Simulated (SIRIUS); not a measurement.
# TiH in SIRIUS: convergence with density tol

Input of the first run (density tol 0.01); the others differ in this setting and in those tied to it:

File sirius.json:

```json
{
  "control": {
    "processing_unit": "cpu",
    "verbosity": 2,
    "num_bands_to_print": 13,
    "print_forces": true,
    "print_stress": true
  },
  "parameters": {
    "electronic_structure_method": "pseudopotential",
    "xc_functionals": ["XC_GGA_X_PBE", "XC_GGA_C_PBE"],
    "gk_cutoff": 9.2,
    "pw_cutoff": 18.4,
    "ngridk": [6, 6, 6],
    "shiftk": [0, 0, 0],
    "smearing": "fermi_dirac",
    "smearing_width": 0.0018374661,
    "num_bands": 13,
    "num_mag_dims": 0,
    "num_dft_iter": 100,
    "energy_tol": 0.01,
    "density_tol": 0.01
  },
  "iterative_solver": {
    "type": "davidson",
    "min_tolerance": 1e-10
  },
  "mixer": {
    "type": "anderson",
    "beta": 0.7,
    "max_history": 8
  },
  "settings": {
    "tol_ne": 1e-10
  },
  "unit_cell": {
    "lattice_vectors": [
      [0.0, 0.707106781187, 0.707106781187],
      [0.707106781187, 0.0, 0.707106781187],
      [0.707106781187, 0.707106781187, 0.0]
    ],
    "lattice_vectors_scale": 5.5846663252,
    "atom_coordinate_units": "lattice",
    "atom_types": ["Ti", "H"],
    "atom_files": {
      "H": "H.json",
      "Ti": "Ti.json"
    },
    "atoms": {
      "Ti": [
        [-0.001951, -0.011258, 0.021542]
      ],
      "H": [
        [0.501919, 0.487303, 0.51227]
      ]
    }
  }
}
```

Potentials or basis: SG15 1.2 PBE (norm-conserving).

Run with:

```console
$ upf_to_json H_ONCV_PBE-1.2.upf
$ upf_to_json Ti_ONCV_PBE-1.2.upf
$ OMP_NUM_THREADS=1 sirius.scf --input=sirius.json --output=out.json --task=0
```

The cell isn't the ideal one: atoms moved at random, drawn with an rms of 0.1 Å.

The cell comes from a database or a generator and needn't be the stable form of this composition.

Hardware: 1 thread of Intel(R) Xeon(R) Platinum 8259CL CPU @ 2.50GHz (Skylake/Cascade Lake), on a shared host.

```
density tol  energy less the tightest run, at zero smearing (meV/atom)  pressure (GPa)  SCF cycles  CPU time (s)  peak memory (GiB)
       0.01                                                       0.33           -2.02           4            28               0.32
      0.001                                                       0.01            0.52           6            37               0.32
     0.0001                                                       0.00            0.74           8            42               0.33
      1e-05                                                       0.00            0.73           9            47               0.32
      1e-06                                                       0.00            0.72          21            86               0.33
      1e-07                                                       0.00            0.72          23            97               0.33
```

Against the tightest run, the energy stays within 1 meV/atom from 0.01 on; the pressure stays within 0.1 GPa from 0.0001 on. The tightest run that finished is the yardstick and may itself not be fully converged.

Caveat, for the tightest run too: the k mesh is coarse (spacing up to 0.43 Å⁻¹), so the values aren't converged.
